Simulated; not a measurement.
# InTe: energy less free atoms and pressure against volume per atom

All results are calculated. Periodic Kohn-Sham DFT of a crystal at fixed atoms; pressure and stress are positive in compression; the energy is the free energy less that of spherical unpolarised free atoms; site moments are those in the method's own spheres, positive along +z.

Cell of the first row (space group Pm-3m, No. 221):
```
InTe
1.0
      3.8165     0.0000     0.0000
      0.0000     3.8165     0.0000
      0.0000     0.0000     3.8165
In Te
1 1
Direct
  0.00000 0.00000 0.00000
  0.50000 0.50000 0.50000
```

Settings of every row: method all-electron LAPW; functional PBEsol; relativity scalar; k mesh 11x11x11; filling fermi-dirac; smearing width 0.05 eV; basis error target 0.5 meV/atom; nucleus gaussian.

Atom start moment: 0 on all atoms.

Limits: no spin-orbit coupling on heavy atoms; the cell comes from a prototype or a list of computed structures and needn't be the stable phase.

| row | volume per atom (Å³) | energy less free atoms (eV/atom) | pressure (GPa) |
| --- | --- | --- | --- |
| 1 | 27.796 | -3.3314 | -0.86 |
| 2 | 28.527 | -3.3252 | -1.834 |
| 3 | 29.259 | -3.3149 | -2.676 |
| 4 | 29.99 | ? | ? |
| 5 | 30.722 | -3.2837 | -4.087 |

Question: what energy less free atoms and pressure should row 4 give?

Worked fit of energy less free atoms. Take u = (V_r/V)^(2/3) − 1 with V_r = 28.893 Å³ an atom, which is twice the finite (Eulerian) strain; such expansions in the strain, on which the Birch-Murnaghan equation of state is built, carry the rest volume and the bulk modulus. The shown rows have u = 0.02614, 0.00854, -0.00836, -0.04009. Least squares give energy less free atoms = −3.32054 − 0.6139 × u + 7.607 × u² eV/atom; a straight line predicts inner rows, each left out in turn, worse (root mean square 0.0052 against 5.8e-05 eV/atom). All shown rows lie on it to the printed digit. The withheld row has u = -0.02454, so the fit gives −3.32054 − 0.6139 × (-0.02454) + 7.607 × (-0.02454)² = -3.3009 eV/atom.

The calculation gave -3.3009 eV/atom. The fit meets it to the printed digit.

Worked fit of pressure. Take u = (V_r/V)^(2/3) − 1 with V_r = 28.893 Å³ an atom, which is twice the finite (Eulerian) strain; such expansions in the strain, on which the Birch-Murnaghan equation of state is built, carry the rest volume and the bulk modulus. The shown rows have u = 0.02614, 0.00854, -0.00836, -0.04009. Least squares give pressure = −2.2679 + 50.452 × u + 127.2 × u² GPa; a straight line predicts inner rows, each left out in turn, worse (root mean square 0.087 against 0.013 GPa). The rows lie off it by 0.002, -0.006, 0.005, -0.001 (root mean square 0.0041 GPa). The withheld row has u = -0.02454, so the fit gives −2.2679 + 50.452 × (-0.02454) + 127.2 × (-0.02454)² = -3.429 GPa.

The calculation gave -3.432 GPa. The fit lies 0.003 GPa (0.093 % of the column's range) above it; its largest miss of a shown row is 0.006 GPa.

Time and hardware: 5 timed runs behind this (inputs of 2 atoms) needed 13 to 26 s of wall time each (median 13 s), on one thread of Arm Neoverse V2. Launch command: `dft run input.yaml --threads 1 --pin off --max-ram 2048MiB --backend cpu --events-out ev --progress --plain --runs-dir out`. The hosts were shared with other jobs. The program was a development build.
